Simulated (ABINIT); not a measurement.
# CdO (P6_3mc) in ABINIT: relaxation of cell and atoms with PBEsol

Aim: the relaxation of cell and atoms of CdO with PBEsol.

Program: ABINIT 10.8.3 (patched build). These are calculated values, not measurements. Logs are shortened: lines on timing, memory, paths and dates and some standing lists are left out, and cuts for length are marked. The log counts tension as positive stress, the text compression.

## 1. The structure

It takes space group P6_3mc (No. 186, hexagonal). Conventional cell: a = 3.644 Å, b = 3.644 Å, c = 5.728 Å, α = 90.00°, β = 90.00°, γ = 120.00°. Cd (site symmetry 3m) has 4 O at 2.20 to 2.22 Å as nearest neighbours. O (site symmetry 3m) is surrounded by 4 Cd at 2.20 to 2.22 Å.

Measurements of this composition are mostly on another form, of space group No. 225.

## 2. Relaxation of cell and atoms, PBEsol

The input, run.abi:

```
# Pseudopotentials
pp_dirpath "./"
pseudos "Cd.GGA_PBE-JTH.xml, O.GGA_PBE-JTH.xml"

# Structure
acell 6.8859628442 6.8859628444 10.8252849744
rprim
     1.0000000000     0.0000000000     0.0000000000
    -0.5000000000     0.8660254038     0.0000000000
     0.0000000000     0.0000000000     1.0000000000
ntypat 2
znucl 48 8
natom 4
typat 1 1 2 2
xred
     0.3333333333     0.6666666667     0.9986615200
     0.6666666667     0.3333333333     0.4986615200
     0.3333333333     0.6666666667     0.3862384800
     0.6666666667     0.3333333333     0.8862384800
chkprim 0
chksymtnons 0
tolsym 1.0e-6

# Plane-wave basis
ecut 23.0
pawecutdg 45.0
pawxcdev 0
pawovlp -1

# k points
kptopt 1
ngkpt 8 8 5
nshiftk 1
shiftk 0.0 0.0 0.0

# Exchange and correlation
ixc -116133

# Bands and occupations
nband 22
occopt 3
tsmear 0.00183747

# SCF cycle
nstep 100
tolvrs 1.0e-9

# Output
iomode 3
prtwf 0
prtden 0
prteig 0
prtebands 0
enunit 1

# Relaxation
ionmov 2
ntime 60
tolmxf 0.0002
optcell 2
dilatmx 1.08
ecutsm 0.5
```

Potentials or basis: JTH PAW PBE v2.0.

On the command line:

```bash
abinit run.abi > log 2>&1
```

run.abo:

```text
.Version 10.8.3 of ABINIT
 Symmetries : space group P6_3 m c (#186); Bravais hP (primitive hexag.)
================================================================================
 Values of the parameters that define the memory need of the present run
     intxc =       0    ionmov =       2      iscf =      17    lmnmax =      18
     lnmax =       6     mgfft =      54  mpssoang =       3    mqgrid =    3531
     natom =       4  nloc_mem =       2    nspden =       1   nspinor =       1
    nsppol =       1      nsym =      12    n1xccc =       1    ntypat =       2
    occopt =       3   xclevel =       2
       mpw =        2964          nfft =       69984          nkpt =          30
 PAW method is used; the additional fine FFT grid is defined by:
   mgfftf=        72    nfftf =    165888
================================================================================
================================================================================

--------------------------------------------------------------------------------
------------- Echo of variables that govern the present computation ------------
--------------------------------------------------------------------------------
 -outvars: echo values of preprocessed input variables --------
            acell      6.8859628442E+00  6.8859628444E+00  1.0825284974E+01 Bohr
              amu      1.12411000E+02  1.59994000E+01
          chkprim           0
      chksymtnons           0
          dilatmx      1.08000000E+00
             ecut      2.30000000E+01 Hartree
           ecutsm      5.00000000E-01 Hartree
           enunit           1
           ionmov           2
              ixc     -116133
         kptrlatt        8    0    0      0    8    0      0    0    5
          kptrlen      5.41264249E+01
            natom           4
            nband          22
            ngfft          36      36      54
          ngfftdg          48      48      72
             nkpt          30
            nstep         100
             nsym          12
            ntime          60
           ntypat           2
           occopt           3
          optcell           2
        pawecutdg      4.50000000E+01 Hartree
          pawovlp     -1.0000000000E+00
         pawxcdev           0
           prtden           0
        prtebands           0
           prteig           0
            prtwf           0
            rprim      1.0000000000E+00  0.0000000000E+00  0.0000000000E+00
                      -5.0000000000E-01  8.6602540380E-01  0.0000000000E+00
                       0.0000000000E+00  0.0000000000E+00  1.0000000000E+00
          spgroup         186
           tolmxf      2.00000000E-04
           tolsym      1.00000000E-06
           tolvrs      1.00000000E-09
           tsmear      1.83747000E-03 Hartree
            typat      1  1  2  2
           useylm           1
           xangst     -3.5279268937E-11  2.1038035340E+00  5.7208266313E+00
                       1.8219473049E+00  1.0519017670E+00  2.8565795783E+00
                      -3.5279268937E-11  2.1038035340E+00  2.2125648562E+00
                       1.8219473049E+00  1.0519017670E+00  5.0768119093E+00
            xcart     -6.6668156213E-11  3.9756125019E+00  1.0810795547E+01
                       3.4429814221E+00  1.9878062510E+00  5.3981530598E+00
                      -6.6668156213E-11  3.9756125019E+00  4.1811416141E+00
                       3.4429814221E+00  1.9878062510E+00  9.5937841013E+00
             xred      3.3333333333E-01  6.6666666667E-01  9.9866152000E-01
                       6.6666666667E-01  3.3333333333E-01  4.9866152000E-01
                       3.3333333333E-01  6.6666666667E-01  3.8623848000E-01
                       6.6666666667E-01  3.3333333333E-01  8.8623848000E-01
            znucl       48.00000    8.00000

================================================================================

 chkinp: Checking input parameters for consistency.

================================================================================
== DATASET  1 ==================================================================

--- !DatasetInfo
iteration_state: {dtset: 1, }
dimensions: {natom: 4, nkpt: 30, mband: 22, nsppol: 1, nspinor: 1, nspden: 1, mpw: 2964, }
cutoff_energies: {ecut:  23.0, pawecutdg:  45.0, }
electrons: {nelect:   3.60000000E+01, charge:   0.00000000E+00, occopt:   3.00000000E+00, tsmear:   1.83747000E-03, }
meta: {optdriver: 0, ionmov: 2, optcell: 2, iscf: 17, paral_kgb: 0, }
...

 Real(R)+Recip(G) space primitive vectors, cartesian coordinates (Bohr,Bohr^-1):
 R(1)=  6.8859628  0.0000000  0.0000000  G(1)=  0.1452230  0.0838445  0.0000000
 R(2)= -3.4429814  5.9634188  0.0000000  G(2)=  0.0000000  0.1676890  0.0000000
 R(3)=  0.0000000  0.0000000 10.8252850  G(3)=  0.0000000  0.0000000  0.0923763
 Unit cell volume ucvol=  4.4452820E+02 bohr^3
 Angles (23,13,12)=  9.00000000E+01  9.00000000E+01  1.20000000E+02 degrees

 Coarse grid specifications (used for wave-functions):

 getcut: wavevector=  0.0000  0.0000  0.0000  ngfft=  36  36  54
         ecut(hartree)=     26.827   => boxcut(ratio)=   2.13945

 Fine grid specifications (used for densities):

 getcut: wavevector=  0.0000  0.0000  0.0000  ngfft=  48  48  72
         ecut(hartree)=     52.488   => boxcut(ratio)=   2.03938

--- Pseudopotential description ------------------------------------------------
- pspini: atom type   1  psp file is ./Cd.GGA_PBE-JTH.xml
 Pseudopotential format is: paw10
[... 21 lines left out ...]

--- Iteration: ( 1/60) Internal Cycle: (1/1)
--------------------------------------------------------------------------------

---SELF-CONSISTENT-FIELD CONVERGENCE--------------------------------------------
[... 1091 lines left out ...]
 Difference of energy with previous step (new-old):
           Absolute (Ha)=-1.05283E-06
           Relative     =-8.27057E-09

--- Iteration: (10/60) Internal Cycle: (1/1)
--------------------------------------------------------------------------------

---SELF-CONSISTENT-FIELD CONVERGENCE--------------------------------------------

--- !BeginCycle
iteration_state: {dtset: 1, itime: 10, icycle: 1, }
solver: {iscf: 17, nstep: 100, nline: 4, wfoptalg: 10, }
tolerances: {tolvrs: 1.00E-09, }
...
[... 99 lines left out ...]
 Difference of energy with previous step (new-old):
           Absolute (Ha)=-5.78655E-07
           Relative     =-4.54565E-09

--- Iteration: (11/60) Internal Cycle: (1/1)
--------------------------------------------------------------------------------

---SELF-CONSISTENT-FIELD CONVERGENCE--------------------------------------------

--- !BeginCycle
iteration_state: {dtset: 1, itime: 11, icycle: 1, }
solver: {iscf: 17, nstep: 100, nline: 4, wfoptalg: 10, }
tolerances: {tolvrs: 1.00E-09, }
...
[... 108 lines left out ...]
 Difference of energy with previous step (new-old):
           Absolute (Ha)=-2.44212E-07
           Relative     =-1.91841E-09

 At Broyd/MD step  11, gradients are converged :
  max grad (force/stress) = 1.7375E-04 < tolmxf= 2.0000E-04 ha/bohr (free atoms)

================================================================================

 ----iterations are completed or convergence reached----

 Mean square residual over all n,k,spin=   98.353E-13; max=  46.948E-10
 reduced coordinates (array xred) for    4 atoms
       0.333333333333      0.666666666667      0.997464249931
       0.666666666667      0.333333333333      0.497464249931
       0.333333333333      0.666666666667      0.387435750069
       0.666666666667      0.333333333333      0.887435750069
 rms dE/dt=  3.3902E-04; max dE/dt=  4.6019E-04; dE/dt below (all hartree)
    1       0.000000000000      0.000000000000      0.000460192069
    2      -0.000000000000      0.000000000000      0.000460192069
    3      -0.000000000000     -0.000000000000     -0.000691267617
    4       0.000000000000      0.000000000000     -0.000691267617

 cartesian coordinates (angstrom) at end:
    1     -0.00000000003509     2.09269610361837     5.64548550758253
    2      1.81232798803147     1.04634805180918     2.81556678720021
    3     -0.00000000003509     2.09269610361837     2.19282336413242
    4      1.81232798803147     1.04634805180918     5.02274208451474

 cartesian forces (hartree/bohr) at end:
    1     -0.00000000000000    -0.00000000000000    -0.00005382895105
    2      0.00000000000000     0.00000000000000    -0.00005382895105
    3      0.00000000000000     0.00000000000000     0.00005382895105
    4     -0.00000000000000    -0.00000000000000     0.00005382895105
 frms,max,avg= 3.1078159E-05 5.3828951E-05   0.000E+00  0.000E+00  1.080E-05 h/b

 cartesian forces (eV/Angstrom) at end:
    1     -0.00000000000000    -0.00000000000000    -0.00276799595499
    2      0.00000000000000     0.00000000000000    -0.00276799595499
    3      0.00000000000000     0.00000000000000     0.00276799595499
    4     -0.00000000000000    -0.00000000000000     0.00276799595499
 frms,max,avg= 1.5981032E-03 2.7679960E-03   0.000E+00  0.000E+00  5.555E-04 e/A
 length scales=  6.849607095460  6.849607095751 10.695542680204 bohr
              =  3.624655976098  3.624655976252  5.659837440765 angstroms
 Fermi (or HOMO) energy (eV) =   3.64236   Average Vxc (eV)=  -9.99313
 Eigenvalues (   eV  ) for nkpt=  30  k points:
 kpt#   1, nband= 22, wtk=  0.00313, kpt=  0.0000  0.0000  0.0000 (reduced coord)
 -13.36051  -13.03718   -3.46758   -3.46758   -3.34692   -3.30139   -3.30139   -2.64376
  -2.64376   -2.36641   -2.36641   -2.19564   -0.53709    2.90252    2.90252    3.23557
   3.44714    3.57343    3.57343    7.52770   10.22577   14.22622
 prteigrs : prtvol=0 or 1, do not print more k-points.

--- !EnergyTerms
iteration_state     : {dtset: 1, itime: 11, icycle: 1, }
comment             : Components of total free energy in Hartree
kinetic             :  4.08051702527628E+01
hartree             :  2.98414198081645E+01
xc                  : -1.21374727950912E+01
Ewald energy        : -9.84343709300628E+01
psp_core            :  5.04092527779521E+00
local_psp           : -9.65576466357800E+01
PAW spherical_terms :  4.14338793407042E+00
internal            : -1.27298587088141E+02
'-kT*entropy'       : -4.33438298165132E-05
total_energy        : -1.27298630431971E+02
total_energy_eV     : -3.46397220126875E+03
...

--- !EnergyTermsDC
iteration_state     : {dtset: 1, itime: 11, icycle: 1, }
comment             : '"Double-counting" decomposition of free energy'
band_energy         : -3.20642028229928E+00
Ewald energy        : -9.84343709300628E+01
psp_core            :  5.04092527779521E+00
xc_dc               : -2.66609424487151E+01
PAW spherical_terms : -4.03777827714685E+00
internal            : -1.27298586660429E+02
'-kT*entropy'       : -4.33438298165132E-05
total_energy_dc     : -1.27298630004259E+02
total_energy_dc_eV  : -3.46397218963011E+03
...

--- !EnergyTermsWithPAWCore
iteration_state     : {dtset: 1, itime: 11, icycle: 1, }
comment             : 'Components of total free energy, including PAW core contributions'
Total energy        : -1.13342277905221E+04
Total energy DC     : -1.13342277900944E+04
Total energy (eV)   : -3.08420050207829E+05
Total energy DC (eV): -3.08420050196190E+05
...

 rms coord change=  6.9124E-04   atom, delta coord (reduced):
     1        0.000000000000      0.000000000000     -0.001197270069
     2       -0.000000000000      0.000000000000     -0.001197270069
     3        0.000000000000      0.000000000000      0.001197270069
     4       -0.000000000000      0.000000000000      0.001197270069

 Cartesian components of stress tensor (hartree/bohr^3)
  sigma(1 1)= -4.76406887E-07  sigma(3 2)=  0.00000000E+00
  sigma(2 2)= -4.76407978E-07  sigma(3 1)=  0.00000000E+00
  sigma(3 3)= -1.73753874E-06  sigma(2 1)=  1.94505177E-13

-Cartesian components of stress tensor (GPa)         [Pressure=  2.6384E-02 GPa]
- sigma(1 1)= -1.40163745E-02  sigma(3 2)=  0.00000000E+00
- sigma(2 2)= -1.40164066E-02  sigma(3 1)=  0.00000000E+00
- sigma(3 3)= -5.11201546E-02  sigma(2 1)=  5.72253988E-09

== END DATASET(S) ==============================================================
================================================================================

 -outvars: echo values of variables after computation  --------
            acell      6.8496070955E+00  6.8496070958E+00  1.0695542680E+01 Bohr
           etotal     -1.2729863000E+02
            fcart     -1.5724377680E-28 -9.0784736860E-29 -5.3828951051E-05
                       4.7173133039E-28  2.7235421058E-28 -5.3828951051E-05
                       4.7173133039E-28  9.9863210544E-28  5.3828951051E-05
                      -7.8621888398E-28 -1.1802015792E-27  5.3828951051E-05
            rprim      1.0000000000E+00  0.0000000000E+00  0.0000000000E+00
                      -4.9999999999E-01  8.6602540379E-01  0.0000000000E+00
                       0.0000000000E+00  0.0000000000E+00  1.0000000000E+00
           strten     -4.7640688699E-07 -4.7640797763E-07 -1.7375387376E-06
                       0.0000000000E+00  0.0000000000E+00  1.9450517725E-13
           xangst     -3.5093066615E-11  2.0926961036E+00  5.6454855076E+00
                       1.8123279880E+00  1.0463480518E+00  2.8155667872E+00
                      -3.5093066615E-11  2.0926961036E+00  2.1928233641E+00
                       1.8123279880E+00  1.0463480518E+00  5.0227420845E+00
             xred      3.3333333333E-01  6.6666666667E-01  9.9746424993E-01
                       6.6666666667E-01  3.3333333333E-01  4.9746424993E-01
                       3.3333333333E-01  6.6666666667E-01  3.8743575007E-01
                       6.6666666667E-01  3.3333333333E-01  8.8743575007E-01
 Calculation completed.
```

Wall time 30 min (1 thread of AMD EPYC 7R43 (Zen 3), shared host); peak memory 0.2 GiB.

Results:

| Quantity | Value |
| --- | --- |
| Free energy | -3463.9722 eV |
| Relaxed volume | 16.10 Å³/atom |
| Relaxed cell | a = 3.625 Å, b = 3.625 Å, c = 5.660 Å, α = 90.00°, β = 90.00°, γ = 120.00° |
| Space group after relaxing (to 0.05 Å) | P6_3mc (No. 186) |
| Energy gained by relaxing | 2.5 meV/atom |
| Ionic steps | 11 |
| Pressure after relaxing | 0.0 GPa |
| Band gap on the k mesh | none (metal or under the smearing width) |
| Valence electrons inside the program's atomic spheres | Cd 10.49; O 4.47 |

Forces on the atoms (eV/Å):
```
Cd   0.000  0.000 -0.003
Cd   0.000  0.000 -0.003
O    0.000  0.000  0.003
O    0.000  0.000  0.003
```

Step by step:
| step | energy change (eV) | largest force (eV/Å) | pressure (GPa) | volume (Å³) |
| --- | --- | --- | --- | --- |
| 1 | 0.0000 | 0.0009 | -2.18 | 65.87 |
| 2 | -0.0051 | 0.0013 | -1.54 | 65.43 |
| 3 | -0.0099 | 0.0065 | 0.06 | 64.42 |
| 4 | -0.0099 | 0.0066 | 0.00 | 64.46 |
| 5 | -0.0099 | 0.0070 | -0.02 | 64.47 |
| 6 | -0.0099 | 0.0091 | -0.08 | 64.50 |
| 7 | -0.0099 | 0.0112 | -0.10 | 64.50 |
| 8 | -0.0100 | 0.0125 | -0.08 | 64.47 |
| 9 | -0.0100 | 0.0106 | -0.03 | 64.43 |
| 10 | -0.0100 | 0.0065 | 0.02 | 64.40 |
| 11 | -0.0100 | 0.0028 | 0.03 | 64.40 |

Final structure:
```
Cd O
1.0
     3.62466    0.00000    0.00000
    -1.81233    3.13904    0.00000
     0.00000    0.00000    5.65984
Cd O
2 2
Direct
  0.33333 0.66667 0.99746
  0.66667 0.33333 0.49746
  0.33333 0.66667 0.38744
  0.66667 0.33333 0.88744
```

Caveat: the PAW data sets were made with another functional, which shifts forces and pressure a little.

## 3. The reference run

An earlier run on the cell as given: functional PBE; potentials or basis JTH PAW PBE v2.0; cutoff 626 eV; k mesh 8 × 8 × 5; occupations fermi-dirac, width 0.05 eV; no spin polarisation.

* Pressure: 2.4 GPa
* Largest force: 0.011 eV/Å
* Band gap on the k mesh: none (metal or under the smearing width)
* Valence electrons inside the program's atomic spheres: Cd 10.46; O 4.48
